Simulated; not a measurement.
LiGaO2: input and output

input.yaml

```yaml
crystal:
  lattice:
    - [2.957203, 0.0, 0.0]
    - [-1.478601, 2.561013, 0.0]
    - [-1.478601, 0.853671, 4.898029]
  atoms:
    - { symbol: O, position: [0.2417, 0.7583, 0.7251] }
    - { symbol: O, position: [0.7583, 0.2417, 0.2749] }
    - { symbol: Ga, position: [0.5, 0.5, 0.5] }
    - { symbol: Li, position: [0.0, 0.0, 0.0] }
  symmetry: { tolerance: 0.0003 }
kpoints:
  mp_grid: { grid: [10, 10, 10], shift: [0, 0, 0] }
  band_path:
    path:
      - [0.0, 0.0, 0.0]
      - [0.0, 0.0, 0.5]
      - [0.62616461, -0.31308231, 0.18691769]
      - [0.68691769, -0.37383539, -0.18691769]
      - [0.5, 0.0, 0.0]
      - [0.0, 0.0, 0.0]
      - [0.68691769, -0.34345885, -0.34345885]
      - [0.65654115, -0.34345885, 0.0]
      - [0.5, -0.5, 0.0]
      - [0.0, 0.0, 0.0]
    npoints: 6
magnetization:
  spin_polarized: false
scf:
  occupations: { method: fermi_dirac }
  lower_state_search: "off"
  max_iter: 200
hamiltonian:
  pseudopotentials: { kind: paw }
  xc: r2scan
basis:
  ecutwfc: 500
  fft_grid_basis: typed
output:
  forces: true
  stress: true
  eigenvalues: true
  bader: true
  populations: true
  elf: true
  write_potential: true
  volumetric_format: npy
  dos:
    e_range: [-12, 8]
    de: 0.05
    projected: { site_lists: { Ga: [Ga], Li: [Li], O: [O] } }
checkpoint:
  read: saved_state
```

The saved state is an earlier solution for the same cell, perhaps on another mesh. 

Output (shortened):

```
SCF iter   1: F=-5136.0253 eV  Δρ=1.51e-3  dr2=3.84e-4  dr2_τ=6.54e-3
SCF iter   2: F=-5136.0260 eV  Δρ=7.39e-4  dr2=6.67e-5  dr2_τ=3.26e-5
SCF iter   3: F=-5136.0260 eV  Δρ=3.79e-4  dr2=6.24e-6  dr2_τ=7.81e-6
SCF iter   4: F=-5136.0260 eV  Δρ=1.18e-4  dr2=1.05e-6  dr2_τ=7.24e-7
SCF iter   5: F=-5136.0261 eV  Δρ=1.77e-5  dr2=4.28e-8  dr2_τ=1.23e-8
Free energy (F): -5136.0261 eV
Harris-Foulkes:  -5136.0261 eV  (|F-HF|=7.15e-8)
Internal energy: -5136.0261 eV  (E = F + TS)
E sigma→0 (E₀):  -5136.0261 eV
Fermi energy:    8.8205 eV
--- Per-component energies (eV) ---
  E_band       = -131.5220
  E_kinetic    = 491.0703
  E_local      = -2772.7382  (includes V_loc(G=0)·N_el)
  E_nonlocal   = 497.8776
  E_hartree    = 1226.8613
  E_xc         = -219.1046
  E_vxc        = -285.1824  (∫ρ·V_xc dr)
  E_paw        = -2356.5734  (= ΣΔE_a)
  E_vpaw       = -533.7649  (= ΣTr[D̂ρ^β])
  E_aug_tail   = 0.0019  (compensation charges beyond the density's cutoff)
  E_vtau       = 17.4909  (kinetic-family band-sum trace: ∫τ·v_τ [+ j·A + Jᵃ·Aᵃ] dr)
  E_ewald      = -2002.7041
  E_core_change = -0.7170  (= ΣΔE_core)
  E_smearing   =  0.0000  (= −TS)
--- Forces (eV/Å), atoms counted from 1 ---
  atom   1  O      0.0000     0.0000    -0.5430
  atom   2  O      0.0000     0.0000     0.5430
  atom   3  Ga     0.0000     0.0000     0.0000
  atom   4  Li     0.0000     0.0000     0.0000
--- Stress (GPa, compression-positive) ---
       -9.3782       0.0000       0.0000
        0.0000      -9.3782       0.0000
        0.0000       0.0000      -8.5071
  P = ⅓ Tr σ = -9.0878 GPa (-90.878 kbar)
--- Bader charges: 4 sites ---
  site symbol  charge [e]  shift [e]
     0      O     -1.4216     0.0055
     1      O     -1.4216     0.0055
     2     Ga      1.9350     0.0104
     3     Li      0.9082     0.0006
```

Origin: a database entry at a rescaled volume.

Cost: the run behind this (4 atoms in its input) took 47 s of wall time on one thread (processor not recorded). The program was a development build.
